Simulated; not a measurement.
The cell is COD entry 9008355, as deposited and not checked against the literature; nothing was relaxed.

An input for Sr₂Bi and the output that it gave: DFT, PBE, all-electron LAPW, scalar-relativistic.

```yaml
crystal:
  lattice:
    - [-2.505, 2.505, 8.84]
    - [2.505, -2.505, 8.84]
    - [2.505, 2.505, -8.84]
  atoms:
    - { symbol: Sr, position: [0.5, 0.0, 0.5] }
    - { symbol: Sr, position: [0.0, 0.5, 0.5] }
    - { symbol: Sr, position: [0.329, 0.329, 0.0] }
    - { symbol: Sr, position: [0.671, 0.671, 0.0] }
    - { symbol: Bi, position: [0.138, 0.138, 0.0] }
    - { symbol: Bi, position: [0.862, 0.862, 0.0] }
kpoints:
  mp_grid: { grid: [6, 6, 8] }
  band_path:
    path:
      - [0.0, 0.0, 0.0]
      - [0.0, 0.0, 0.5]
      - [0.25, 0.25, 0.25]
      - [0.0, 0.5, 0.0]
      - [0.0, 0.0, 0.0]
      - [0.5, 0.5, -0.5]
      - [0.2700747867, 0.7299252133, -0.2700747867]
      - [-0.2700747867, 0.2700747867, 0.2700747867]
      - [0.0, 0.0, 0.0]
    npoints: 8
scf:
  occupations: { method: fermi_dirac, width: 0.05 }
hamiltonian:
  xc: pbe
  pseudopotentials: { kind: all_electron, lapw: { basis_error: 0.001 } }
output:
  forces: true
  stress: true
  eigenvalues: true
  populations: true
  dos: { projected: true, de: 0.2, e_range: [-14, 8] }
```

What the program printed:

```
Warning: crystal.symmetry: narrowed to the stabiliser of the k-point mesh — unitary ops 16 → 4; excluded 12 operations that carry a point of the 6×6×8 mesh (shift [0, 0, 0]) off the mesh (the run samples exactly the mesh kpoints.mp_grid names, as under crystal.symmetry.detect: false, and its converged state has the mesh's symmetry, not the crystal's; ε∞, the Born charges and the force constants of a linear response (`dielectric:` by the response, `phonons.method: dfpt`) are averaged over those of the crystal's operations that the state keeps within a tolerance, where `mesh_tensors`, `unaveraged_element` or `gamma_mean_max_change_ev_ang2` stands beside them; a row that `dielectric.field_direction` solves alone is averaged likewise, with nothing beside; a Γ-centred mesh of equal divisions is mapped onto itself by every operation and keeps the whole group, as does a half-shifted one under kpoints.further_shifts: images)
Sr: projections on atomic orbitals take those of the free atom 1s2 2s2 2p6 3s2 3p6 3d10 4s2 4p6 5s2, of charge +0.00 (hamiltonian.pseudopotentials.projection_atoms)
Bi: projections on atomic orbitals take those of the free atom 1s2 2s2 2p6 3s2 3p6 3d10 4s2 4p6 4d10 4f14 5s2 5p6 5d10 6s2 6p3, of charge +0.00 (hamiltonian.pseudopotentials.projection_atoms)
LAPW: plane waves up to 6.184 Å⁻¹, error target 1.0e-3 eV per atom; small_component_spin mean_spin; Sr in spheres of 1.603 Å, 26 of its electrons in bands, Dirac shells []; Bi in spheres of 1.774 Å, 37 of its electrons in bands, Dirac shells []
Engine: dft
Pseudopotentials: kind: all_electron
Pseudopotential: Sr, LAPW, valence charge 26, Koelling and Harmon's equation, gaussian nucleus
Pseudopotential: Bi, LAPW, valence charge 37, Koelling and Harmon's equation, gaussian nucleus
Functional definition: PBE
  parameter kappa = 0.804
  parameter beta = 0.06672455060314922
  exchange = pbe_x(kappa = kappa, mu = beta*pi^2/3)
  correlation = pbe_c(beta = beta)
Crystal: 6 atoms, lattice volume = 221.885 Å³
Basis set: ecut = 145.6865199940311 eV, 877 PW (Γ), FFT grids on a1+a3, a2+a3, a3, exchange–correlation at level 2
Bands: 107, of which v1, the nominal top of the filled ones, is band 89 counted from 1 (88 counted from 0)
Symmetry: 4 space group operations
k-points: 89 of 288
Non-local potential: Sr, projectors of the file, none
Non-local potential: Bi, projectors of the file, none
Initial density: superposition of atomic densities (chi_scale 0.1, normalization cell, long waves kept (reshape's long-wave potential 0.37 eV rms))
Initial wavefunctions: plane waves of lowest kinetic energy (no species holds an atomic orbital)
Functional: x = pbe(κ = 0.804, μ = 0.2195149727645171), c = pbe(β = 0.06672455060314922)
iter 1 solved again at ethr=1.26e-3 eV; its pass at ethr=1.00e-1 eV (dr2=2.25e0 eV) is discarded
SCF iter   1: F=—  HF=-1517493.196541 eV  |F-HF|=—  |Δ(HF+E_count)|=         —  Δρ=1.45e-2  dr2=2.25e0  ethr=1.26e-3  ⟨swp⟩=2.0  Hψ=55269  notcnv=0
preconditioner: auto → LDOS  [metal: Δε(μ)=0.029 eV  Ē_g=6.936 eV  σ=0.050 eV  W_gap=0.14  n_scr=62 (ndim 8)  ℏωp=10.5 eV  f_vac=0.037  D(μ)=1.60/eV (n_scr^D=2)  β→1.0]
SCF iter   2: F=—  HF=-1517493.885520 eV  |F-HF|=—  |Δ(HF+E_count)|=   6.89e-1  Δρ=1.54e-2  dr2=6.51e0  ethr=1.26e-3  ⟨swp⟩=3.0  Hψ=30399  notcnv=0  defer=2  recentre
SCF iter   3: F=—  HF=-1517492.921137 eV  |F-HF|=—  |Δ(HF+E_count)|=   9.64e-1  Δρ=6.39e-3  dr2=6.52e-1  ethr=1.26e-3  ⟨swp⟩=3.0  Hψ=28006  notcnv=0
iter 4 solved again at ethr=5.87e-6 eV; its pass at ethr=3.66e-4 eV (dr2=1.04e-2 eV) is discarded
SCF iter   4: F=—  HF=-1517492.834375 eV  |F-HF|=—  |Δ(HF+E_count)|=   8.68e-2  Δρ=1.44e-3  dr2=1.04e-2  ethr=5.87e-6  ⟨swp⟩=2.0  Hψ=49851  notcnv=0
SCF iter   5: F=—  HF=-1517492.834516 eV  |F-HF|=—  |Δ(HF+E_count)|=         —  Δρ=4.60e-4  dr2=9.06e-4  ethr=5.86e-6  ⟨swp⟩=3.0  Hψ=29199  notcnv=0
the basis was enlarged: its passes take 325.4 KiB over the memory plan, 2 of 2 planned eigensolver slots
SCF iter   6: F=—  HF=-1517492.834430 eV  |F-HF|=—  |Δ(HF+E_count)|=   8.54e-5  Δρ=1.47e-4  dr2=5.51e-5  ethr=5.09e-7  ⟨swp⟩=2.9  Hψ=29187  notcnv=0
SCF iter   7: F=—  HF=-1517492.834443 eV  |F-HF|=—  |Δ(HF+E_count)|=   1.28e-5  Δρ=4.98e-5  dr2=9.21e-6  ethr=3.09e-8  ⟨swp⟩=3.0  Hψ=29225  notcnv=0
SCF iter   8: F=—  HF=-1517492.834441 eV  |F-HF|=—  |Δ(HF+E_count)|=   1.99e-6  Δρ=1.84e-5  dr2=1.12e-6  ethr=5.17e-9  ⟨swp⟩=3.0  Hψ=29191  notcnv=0
SCF iter   9: F=-1517492.834441 eV  HF=-1517492.834441 eV  |F-HF|=9.69e-8  |Δ(HF+E_count)|=   1.17e-7  Δρ=6.44e-6  dr2=8.52e-8  ethr=6.27e-10  ⟨swp⟩=3.0  Hψ=29460  notcnv=0
SCF 1 converged in 9 iterations: F = -1517492.834441 eV  dr2 = 8.52e-8
NSCF: frozen V_eff on 65 k-points
SCF converged after 9 iterations
Free energy (F): -1517492.834441 eV
Harris-Foulkes:  -1517492.834441 eV  (|F-HF|=9.69e-8)
Internal energy: -1517492.819386 eV  (E = F + TS)
E sigma→0 (E₀):  -1517492.826914 eV
Entropy (-TS):   -0.015055 eV (-2.509 meV/atom)
Fermi energy:    10.721756 eV
--- Per-component energies (eV) ---
  E_band       = -16112.353935
  E_kinetic    = 1712424.383891
  E_xc         = -33068.267951
  E_electrostatic = -3196848.935327  (all electrons and nuclei)
  E_smearing   = -0.015055  (= −TS)
  E_closure    = 0.000000  (closes the sum)
  E_atoms      = -1517474.175918  (free atoms, spherical and without spin; not in F)
  Σ components = -1517492.834441   (vs F -1517492.834441, Δ=0.00e0)
  Basis errors (estimates in eV, not in F): energy 3.7e-4 per atom: plane waves 3.3e-4 (1.8e-4 summed), levels above the bands 9.0e-44, relativity 2.9e-8, radial functions 4.4e-5, core shells 1.4e-7; eigenvalues (radial functions only) 6.0e-7; not estimated: angular momenta, meshes, grids; target (lapw.basis_error) 1.0e-3; muffin-tin radii Sr 1.603 Å, Bi 1.774 Å
--- Forces (eV/Å), atoms counted from 1 ---
  atom   1  Sr    -0.00000000    -0.00000000     0.00000000
  atom   2  Sr    -0.00000000    -0.00000000     0.00000000
  atom   3  Sr     0.00024736     0.00024736    -0.37937368
  atom   4  Sr    -0.00024736    -0.00024736     0.37937368
  atom   5  Bi    -0.00036394    -0.00036394    -0.07255371
  atom   6  Bi     0.00036394     0.00036394     0.07255371
  max |Σ_I F_I| component: 0.00e0 eV/Å
--- Stress (GPa, compression-positive) ---
        2.118945      -0.001347      -0.000620
       -0.001347       2.118945      -0.000620
       -0.000620      -0.000620       2.535239
  P = ⅓ Tr σ = 2.2577 GPa (22.577 kbar)
--- Band table (eV; the first three rows and the last of 89) ---
  k-point 0: bands = ["-240.5861", "-240.5861", "-240.5839", "-240.5839", "-240.5839", "-240.5839", "-240.2435", "-240.2435", "-240.2287", "-240.2287", "-240.2241", "-240.2241", "-141.8055", "-141.8055", "-136.9350", "-136.9350", "-136.9350", "-136.9350", "-136.9328", "-136.9328", "-136.9324", "-136.9324", "-136.9313", "-136.9313", "-136.9313", "-136.9313", "-136.9309", "-136.9309", "-112.5290", "-112.5290", "-112.5290", "-112.5290", "-112.5275", "-112.5275", "-112.5259", "-112.5259", "-112.5245", "-112.5245", "-112.1828", "-112.1828", "-112.1790", "-112.1790", "-112.1775", "-112.1775", "-112.1679", "-112.1679", "-112.1643", "-112.1643", "-80.0509", "-80.0509", "-80.0509", "-80.0509", "-80.0475", "-80.0475", "-25.5388", "-25.5333", "-25.3108", "-25.2106", "-11.4351", "-11.4293", "-11.4278", "-11.4274", "-11.4274", "-11.4274", "-11.4252", "-11.4251", "-11.4215", "-11.4189", "-7.6372", "-7.6331", "-7.6330", "-7.5774", "-7.5631", "-7.5631", "-7.5036", "-7.5035", "-7.3185", "-7.2302", "-7.0785", "-7.0785", "0.0416", "0.4019", "7.2084", "8.8974", "9.1852", "9.1853", "9.4143", "9.7718", "9.7718", "11.2431", "11.4165", "11.5161", "11.5461", "11.8337", "12.0606", "12.0606", "12.1322", "13.5109", "14.0182", "14.5724", "14.7236", "14.7236", "14.8356", "15.0682", "15.0683", "15.5853", "15.5854"]
  k-point 1: bands = ["-240.5861", "-240.5861", "-240.5839", "-240.5839", "-240.5839", "-240.5839", "-240.2435", "-240.2435", "-240.2287", "-240.2287", "-240.2241", "-240.2241", "-141.8055", "-141.8055", "-136.9350", "-136.9350", "-136.9350", "-136.9350", "-136.9328", "-136.9328", "-136.9324", "-136.9324", "-136.9313", "-136.9313", "-136.9313", "-136.9313", "-136.9309", "-136.9309", "-112.5290", "-112.5290", "-112.5290", "-112.5290", "-112.5275", "-112.5275", "-112.5259", "-112.5259", "-112.5245", "-112.5245", "-112.1828", "-112.1828", "-112.1790", "-112.1790", "-112.1775", "-112.1775", "-112.1679", "-112.1679", "-112.1643", "-112.1643", "-80.0509", "-80.0509", "-80.0509", "-80.0509", "-80.0475", "-80.0475", "-25.5381", "-25.5334", "-25.3035", "-25.2179", "-11.4353", "-11.4298", "-11.4289", "-11.4282", "-11.4269", "-11.4268", "-11.4257", "-11.4252", "-11.4205", "-11.4183", "-7.6603", "-7.6399", "-7.5814", "-7.5710", "-7.5627", "-7.5471", "-7.5163", "-7.4775", "-7.3153", "-7.2370", "-7.1709", "-7.0703", "0.1240", "0.4214", "7.3957", "8.5287", "8.7800", "9.0170", "9.2974", "9.3022", "9.7623", "11.4024", "11.6099", "11.7098", "11.8697", "12.1996", "12.3051", "12.3903", "12.7221", "13.7050", "14.3894", "14.4214", "14.5065", "14.6162", "14.8538", "14.8696", "15.0520", "15.4160", "15.6238"]
  k-point 2: bands = ["-240.5861", "-240.5861", "-240.5839", "-240.5839", "-240.5839", "-240.5839", "-240.2435", "-240.2435", "-240.2287", "-240.2287", "-240.2241", "-240.2241", "-141.8055", "-141.8055", "-136.9350", "-136.9350", "-136.9350", "-136.9350", "-136.9328", "-136.9328", "-136.9324", "-136.9324", "-136.9313", "-136.9313", "-136.9313", "-136.9313", "-136.9309", "-136.9309", "-112.5290", "-112.5290", "-112.5290", "-112.5290", "-112.5275", "-112.5275", "-112.5259", "-112.5259", "-112.5245", "-112.5245", "-112.1828", "-112.1828", "-112.1790", "-112.1790", "-112.1775", "-112.1775", "-112.1679", "-112.1679", "-112.1643", "-112.1643", "-80.0509", "-80.0509", "-80.0509", "-80.0509", "-80.0475", "-80.0475", "-25.5366", "-25.5339", "-25.2857", "-25.2356", "-11.4349", "-11.4311", "-11.4302", "-11.4284", "-11.4269", "-11.4260", "-11.4257", "-11.4257", "-11.4180", "-11.4170", "-7.7038", "-7.6324", "-7.5909", "-7.5715", "-7.5479", "-7.5444", "-7.5287", "-7.3659", "-7.3187", "-7.3022", "-7.2528", "-7.0494", "0.2973", "0.4367", "7.8613", "7.9786", "8.3628", "8.6323", "8.7385", "9.0949", "10.1432", "11.3684", "11.6102", "11.7917", "11.9438", "12.9142", "13.0127", "13.2227", "13.6347", "13.8235", "13.8378", "14.1386", "14.4049", "14.7084", "14.9241", "15.0998", "15.1422", "15.2823", "15.4067"]
  k-point 88: bands = ["-240.5861", "-240.5861", "-240.5839", "-240.5839", "-240.5839", "-240.5839", "-240.2435", "-240.2435", "-240.2287", "-240.2287", "-240.2241", "-240.2241", "-141.8055", "-141.8055", "-136.9350", "-136.9350", "-136.9350", "-136.9350", "-136.9328", "-136.9328", "-136.9324", "-136.9324", "-136.9313", "-136.9313", "-136.9313", "-136.9313", "-136.9309", "-136.9309", "-112.5290", "-112.5290", "-112.5290", "-112.5290", "-112.5275", "-112.5275", "-112.5259", "-112.5259", "-112.5245", "-112.5245", "-112.1828", "-112.1828", "-112.1790", "-112.1790", "-112.1775", "-112.1775", "-112.1679", "-112.1679", "-112.1643", "-112.1643", "-80.0509", "-80.0509", "-80.0509", "-80.0509", "-80.0475", "-80.0475", "-25.5378", "-25.5342", "-25.3108", "-25.2106", "-11.4326", "-11.4318", "-11.4288", "-11.4288", "-11.4277", "-11.4275", "-11.4237", "-11.4237", "-11.4212", "-11.4191", "-7.6483", "-7.6437", "-7.6436", "-7.5470", "-7.5331", "-7.5330", "-7.5227", "-7.5226", "-7.3397", "-7.2301", "-7.0789", "-7.0788", "0.1817", "0.2588", "7.3964", "8.4959", "9.1860", "9.1861", "9.3453", "9.7055", "9.7055", "10.8364", "11.5676", "11.6591", "11.7476", "12.3127", "12.6448", "12.6448", "13.2265", "13.2599", "13.3801", "13.5066", "13.5066", "14.3338", "14.5049", "14.9458", "14.9458", "15.8042", "16.3849"]
--- Löwdin populations: 6 sites ---
  site symbol       q [e]
     0     Sr     36.8262
     1     Sr     36.8262
     2     Sr     36.5657
     3     Sr     36.5657
     4     Bi     84.8159
     5     Bi     84.8159
  spilling = 0.004982 (of n_electrons = 318.000000)
```

Time and hardware: the run behind this (6 atoms in its input) took 1.8 min of wall time on 2 threads (processor not recorded). The program was a development build.
